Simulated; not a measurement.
# Exchange in MnIn2S4 by functional

```
Mn In S
1.0
     0.00000    5.35500    5.35500
     5.35500    0.00000    5.35500
     5.35500    5.35500    0.00000
Mn In S
2 4 8
Direct
  0.00000 0.00000 0.00000
  0.25000 0.25000 0.25000
  0.62500 0.62500 0.62500
  0.12500 0.62500 0.62500
  0.62500 0.62500 0.12500
  0.62500 0.12500 0.62500
  0.38000 0.38000 0.38000
  0.39000 0.87000 0.87000
  0.38000 0.38000 0.86000
  0.87000 0.39000 0.87000
  0.86000 0.38000 0.38000
  0.87000 0.87000 0.87000
  0.38000 0.86000 0.38000
  0.87000 0.87000 0.39000
```

The same starts (parallel, antiparallel patterns that fit this cell, and no moments) were run with plane-wave PAW DFT (atoms fixed, collinear spin, no spin-orbit coupling; 5×5×5 Γ-centred mesh, fermi-dirac occupations of width 0.050 eV) at these levels: PBE, 420 eV; PBE with U_eff = 4.0 eV on Mn d (all-electron-ortho-atomic projectors), 420 eV.

**Question.** Which order does each level favour, and how strongly?

**Answer.** The runs give, at zero smearing:

| level | lowest state | mean moment on Mn (μB) | parallel less best compensated antiparallel (meV per Mn) | gain over no moments (meV per Mn) |
| --- | --- | --- | --- | --- |
| PBE | antiparallel, compensated | 4.03 | +14 | 2552 |
| PBE + U | antiparallel, compensated | 4.28 | +4 | 4653 |

Site moments are taken in small spheres that don't touch (radius about 0.4 of the atom's shortest bond), so those of the magnetic atoms read low. Only PBE resolves the two orders, and it favours antiparallel moments: the difference runs from +4 to +14 meV per Mn. The moment grows from 4.03 μB under PBE to 4.28 μB under PBE + U.

The cell is that of a Crystallography Open Database entry, unchanged.

Caveats: only orders that fit this cell were tried, so the true order may need a larger cell or canted moments; atoms and cell are held at the entry's values; differences under about 5 meV per magnetic atom weren't tested against a denser mesh or another U, and are taken as unresolved; the U is a value in common use, not computed for this crystal; the state without moments isn't the paramagnet, so the last column is no ordering energy, and a U inflates it.
